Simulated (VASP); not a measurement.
# Find the fault: SiC, surface energy

SiC, slab, 10 atoms in the cell. revPBE; PAW potentials Si, C (PBE set).

The run ends normally, but its results are wrong: face levels off by up to 4.632 eV; surface energy, atoms not relaxed 2.257 in place of 3.580 J/m².

The input:

INCAR.step1:
```
SYSTEM = SiC
PREC = Accurate
ENCUT = 525
EDIFF = 1E-6
ISMEAR = 0
SIGMA = 0.05
LREAL = .False.
LASPH = .True.
ALGO = Normal
NELM = 120
LWAVE = .False.
LCHARG = .False.
GGA = RE
KPAR = 4
```

INCAR.step2, as INCAR.step1 but for:
```
+ LVHAR = .True.
+ LVACPOTAV = .True.
+ LDIPOL = .True.
+ IDIPOL = 3
+ DIPOL = 0.5 0.5 0.5
+ AMIN = 0.01
```

KPOINTS.step1:
```
Automatic mesh
0
Gamma
  6 5 34
  0 0 0
```

KPOINTS.step2:
```
Automatic mesh
0
Gamma
  6 5 1
  0 0 0
```

POSCAR.step1:
```
SiC
1.0
    3.1061649290      0.0000000000      0.0000000000
    0.0000000000      4.3927805696      0.0000000000
    1.5530824645      2.1963902848      1.5530824645
Si C
1 1
Direct
    0.0000000000      0.0000000000      0.0000000000
    0.5000000000      0.7500000000      0.0000000000
```

POSCAR.step2:
```
SiC
1.0
    3.1061649290      0.0000000000      0.0000000000
    0.0000000000      4.3927805696      0.0000000000
    0.0000000000      0.0000000000      8.2123298591
Si C
5 5
Direct
    0.2500000000      0.2500000000      0.1217681239
    0.7500000000      0.7500000000      0.3108840620
    0.2500000000      0.2500000000      0.5000000000
    0.7500000000      0.7500000000      0.6891159380
    0.2500000000      0.2500000000      0.8782318761
    0.7500000000      0.0000000000      0.1217681239
    0.2500000000      0.5000000000      0.3108840620
    0.7500000000      0.0000000000      0.5000000000
    0.2500000000      0.5000000000      0.6891159380
    0.7500000000      0.0000000000      0.8782318761
```

Commands (each step's output is kept before the next begins):
```
cat potpaw_PBE.64/Si/POTCAR potpaw_PBE.64/C/POTCAR > POTCAR
cp INCAR.step1 INCAR
cp KPOINTS.step1 KPOINTS
cp POSCAR.step1 POSCAR
mpirun -np 4 vasp_std > vasp.out
rm WAVECAR CHG
cp INCAR.step2 INCAR
cp KPOINTS.step2 KPOINTS
cp POSCAR.step2 POSCAR
mpirun -np 4 vasp_std > vasp.out
```

## Answer

Cause: vacuum far too thin (2 Å).

What mends it: Vacuum (Å): 2 becomes 12.

The working inputs serve as the yardstick here. Their own meshes and cutoffs needn't be converged.

Timing: 3 timed runs behind this took 22 s to 35 min of wall time each, on 4 MPI ranks of Intel Xeon Platinum 8559C (Emerald Rapids). Among them: revPBE relaxation, 35 min. The hosts were shared with other jobs.
